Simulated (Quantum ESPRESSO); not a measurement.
LiMg:

```
Li Mg
1.0
     3.41533    0.00000    0.00000
     0.00000    3.41533    0.00000
     0.00000    0.00000    3.41533
Li Mg
1 1
Direct
  0.98657 0.00576 0.99913
  0.51343 0.49424 0.50087
```

The cell comes from a database or a generator and needn't be the stable form of this composition.

| Property | Result |
| --- | --- |
| Program | Quantum ESPRESSO 7.5 |
| Task | relaxation of the atoms |
| Functional | PBE |
| Potentials or basis | PseudoDojo 0.4.1 SR LDA standard |
| Cutoff | 1143 eV |
| Density cutoff | 4572 eV |
| k mesh | 4 × 4 × 4 |
| Occupations | cold, width 0.136 eV |
| Spin | no spin polarisation |

At the start: volume 19.92 Å³/atom.

Q: Where does the relaxation end?

A: Over 8 steps the energy falls by 5.1 meV/atom; space group Pm-3m (No. 221, to 0.05 Å).

The path:
```csv
step,energy change (eV),largest force (eV/Å)
1,0.0000,0.1972
2,-0.0015,0.1820
3,-0.0031,0.1654
4,-0.0051,0.1407
5,-0.0076,0.1028
6,-0.0098,0.0418
7,-0.0102,0.0032
8,-0.0102,0.0016
```

Final structure:
```
CELL_PARAMETERS angstrom
3.41533 0.00000 0.00000
0.00000 3.41533 0.00000
0.00000 0.00000 3.41533
ATOMIC_POSITIONS crystal
Li 0.99996 0.99991 0.00002
Mg 0.50004 0.50009 0.49998
```

Caveat: the k mesh is coarse (spacing up to 0.46 Å⁻¹), so the values aren't converged; the potentials were made for another functional, which shifts forces and pressure.

The PBE relaxation behind this (2 atoms in its input) took 46 s of wall time on one thread of AMD EPYC 7R43 (Zen 3). The command was `OMP_NUM_THREADS=1 pw.x -in pw.in > pw.out`. The host was shared with other jobs, which can slow a run.
